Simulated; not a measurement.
CaGaSiH (started from an entry of an open crystallographic database) with hydrogen sites as listed, relaxed with r2SCAN in a PAW code. It is trigonal, P3m1 (No. 156); a = 4.068 Å, c = 4.751 Å in the conventional setting, 17.02 Å³ an atom. Ca is surrounded by 3 H at 2.38 Å and 6 Si at 3.14–3.56 Å; Ga is surrounded by 1 H at 1.73 Å and 3 Si at 2.42 Å; Si is surrounded by 3 Ga at 2.42 Å and 6 Ca at 3.14–3.56 Å; H is surrounded by 1 Ga at 1.73 Å and 3 Ca at 2.38 Å.

The axes x, y and z are those of this cell:
```
Ca Ga Si H
1.0
     4.06798    0.00000    0.00000
    -2.03399    3.52297    0.00000
     0.00000    0.00000    4.75086
Ca Ga Si H
1 1 1 1
Direct
  0.33333 0.66667 0.99974
  0.00000 0.00000 0.55697
  0.66667 0.33333 0.43751
  0.00000 0.00000 0.92128
```

Unstrained: r2SCAN gives an indirect gap of 0.486 eV, from A to M; the least direct gap is 1.538 eV at M. With HSE06 the valence top lies at A and the conduction bottom at M, 0.748 eV higher; the smallest vertical gap, at M, is 1.820 eV. Meshes: r2SCAN 12×12×6, HSE06 6×6×4. Strains are changes of length per length. After each strain the atoms were relaxed again with r2SCAN within the symmetry that the strain leaves, so tilts or polar shifts that break it weren't tested; points keep the names that they have in the unstrained zone. Spin-unpolarised throughout; all numbers are computed.

Problem. Apply isotropic -5.29 % on every length. How far does the gap move, against the unstrained cell?

Solution. r2SCAN: the gap goes from 0.486 to 0.326 eV (-0.160 eV). HSE06: the gap goes from 0.748 to 0.563 eV (-0.185 eV). The r2SCAN energy rises by 102.3 meV an atom.

Problem. Apply uniaxial +3.89 % along x, other directions held. How far does the gap move, against the unstrained cell?

Solution. r2SCAN: the gap goes from 0.486 to 0.266 eV (-0.220 eV). HSE06: the gap goes from 0.748 to 0.528 eV (-0.220 eV). The r2SCAN energy rises by 12.5 meV an atom.

The meshes of the hybrids are coarse, so their gaps aren't converged to the digits shown.

Cost: 10 timed runs behind this (inputs of 4 atoms) took 16 s to 4.5 min of wall time each (median 45 s), on 2 to 4 threads of Arm Neoverse N1. Of these: r2SCAN single point (3 runs), 16 to 43 s each on 2 to 4 threads; r2SCAN relaxation, 48 s on 2 threads; HSE06 single point (3 runs), 73 s to 2.9 min each on 2 to 4 threads. Launch command of the longest: `dft run input.yaml --threads 2 --pin off --max-ram 2211MiB --backend cpu --events-out ev --progress --plain --runs-dir out`. Each time covers all that its run computed. The hosts were shared, so the times are rough. The program was a development build.
